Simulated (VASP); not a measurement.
Write the native input for VASP 6.6.1 that does the following.

```yaml
Task: band structure
Functional: TPSS
Potentials_or_basis: VASP PAW PBE potentials, release 64 (Tl_d, Cl)
Cutoff: 520 eV
k_mesh: 7 × 7 × 7
Occupations: fermi-dirac, width 0.05 eV
Spin: no spin polarisation
Further_INCAR_settings: ALGO = Normal; EDIFF = 1e-06; NBANDS = 17
```

The structure of TlCl lies in POSCAR:

```
TlCl
1.0
    0.0000000000      3.2195507644      3.2195507644
    3.2195507644      0.0000000000      3.2195507644
    3.2195507644      3.2195507644      0.0000000000
Tl Cl
1 1
Direct
    0.0000000000      0.0000000000      0.0000000000
    0.5000000000      0.5000000000      0.5000000000
```

The cell comes from a database or a generator and needn't be the stable form of this composition.

The input as run:

INCAR

```
SYSTEM = TlCl
PREC = Accurate
ENCUT = 520
EDIFF = 1E-6
ISMEAR = -1
SIGMA = 0.05
LREAL = .False.
LASPH = .True.
NELM = 100
ALGO = Normal
ISIF = 2
LWAVE = .False.
LCHARG = .False.
METAGGA = TPSS
LMIXTAU = .True.
NBANDS = 17
```

KPOINTS

```
regular mesh
0
Gamma
  7 7 7
  0 0 0
```

KPOINTS_OPT

```
path GXWKGLUWLK,UX
20
line-mode
reciprocal
 0.0000000000  0.0000000000  0.0000000000  G
 0.5000000000  0.0000000000  0.5000000000  X

 0.5000000000  0.0000000000  0.5000000000  X
 0.5000000000  0.2500000000  0.7500000000  W

 0.5000000000  0.2500000000  0.7500000000  W
 0.3750000000  0.3750000000  0.7500000000  K

 0.3750000000  0.3750000000  0.7500000000  K
 0.0000000000  0.0000000000  0.0000000000  G

 0.0000000000  0.0000000000  0.0000000000  G
 0.5000000000  0.5000000000  0.5000000000  L

 0.5000000000  0.5000000000  0.5000000000  L
 0.6250000000  0.2500000000  0.6250000000  U

 0.6250000000  0.2500000000  0.6250000000  U
 0.5000000000  0.2500000000  0.7500000000  W

 0.5000000000  0.2500000000  0.7500000000  W
 0.5000000000  0.5000000000  0.5000000000  L

 0.5000000000  0.5000000000  0.5000000000  L
 0.3750000000  0.3750000000  0.7500000000  K

 0.6250000000  0.2500000000  0.6250000000  U
 0.5000000000  0.0000000000  0.5000000000  X
```

Potentials or basis: VASP PAW PBE potentials, release 64 (Tl_d, Cl).

The run is started by

```bash
$ cat potpaw_PBE.64/Tl_d/POTCAR potpaw_PBE.64/Cl/POTCAR > POTCAR
$ mpirun -np 1 vasp_std > vasp.out
```

Results of the run:

```
Pressure                : 0.6 GPa
Band gap on the k mesh  : 2.91 eV, direct
Band gap along the path : 2.62 eV, direct
```

Caveat: the PAW data sets were made with another functional, which shifts forces and pressure a little; spin-orbit coupling is left out, which as a rule narrows the gap of such compounds by several tenths of an eV; the mesh misses the band edges, which the band path finds closer together.

It took 4.1 min on 1 thread of Intel(R) Xeon(R) 6975P-C (Granite Rapids), on a shared host, peak memory 0.23 GiB.
